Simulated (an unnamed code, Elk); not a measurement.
# Core levels of LuSb

```xyz
2
Lattice="0.0000 3.0393 3.0393 3.0393 0.0000 3.0393 3.0393 3.0393 0.0000" Properties=species:S:1:pos:R:3 pbc="T T T"
Lu    0.0000    0.0000    0.0000
Sb    3.0393    3.0393    3.0393
```

Atom numbers follow the list: Lu1, Sb2.

Structure from Materials Project entry mp-516 (possibly hypothetical), not relaxed further.

Method: Elk 11.2.3 with local patches, DFT, PBE, all-electron APW+lo, Dirac cores, scalar-relativistic bands.

Settings: a Γ-centred 9×9×9 k mesh, Fermi–Dirac smearing of 0.0816 eV, R·Kmax = 8 on the mean sphere radius, lmax = 10, no spin polarisation; the unnamed code's LAPW agrees with Elk's plain run of this crystal in finding no gap (where the two part, Elk's levels and gaps are left out).

Levels are Kohn–Sham eigenvalues in eV below the Fermi level. Cores are solved by the Dirac equation on point nuclei, without Breit or QED terms; the bands are scalar-relativistic. These are initial-state values: measured binding energies are usually larger (except deep s levels of the heaviest atoms), while splittings and shifts carry over better.

Lu1 (sphere radius 2.75 bohr, 69.07 e inside): 1s 63161.2, 2s 10741.4, 2p1/2 10251.0, 2p3/2 9133.4, 3s 2431.0, 3p1/2 2214.3, 3p3/2 1975.92, 3d3/2 1608.65, 3d5/2 1556.60, 4s 480.60, 4p1/2 392.40, 4p3/2 338.16, 4d3/2 193.29, 4d5/2 183.39
Sb2 (sphere radius 2.55 bohr, 49.09 e inside): 1s 30279.8, 2s 4601.7, 2p1/2 4304.6, 2p3/2 4052.7, 3s 897.85, 3p1/2 776.43, 3p3/2 729.97, 3d3/2 515.67, 3d5/2 506.01, 4s 143.30, 4p1/2 102.25, 4p3/2 93.66

What are the spin–orbit splittings of the core shells of Sb2?

2p 251.9 eV, 3p 46.5 eV, 3d 9.7 eV, 4p 8.6 eV.

Shifts from these values (positive: deeper below the Fermi level) under changes of the run:

```csv
change,Lu1 1s (eV),Lu1 4d5/2 (eV),Sb2 1s (eV),Sb2 4p3/2 (eV)
functional PBEsol,?,-0.21,?,-0.18
volume scaled by 0.97,-0.10,-0.09,0.00,+0.01
```

What belongs in the row "functional PBEsol", column "Sb2 1s (eV)"?

-15.63.

What belongs in the row "functional PBEsol", column "Lu1 1s (eV)"?

-24.17.

Wall times with 2 atoms in the input: unnamed code, 32 s, on one thread (processor not recorded). The unnamed code was a development build.
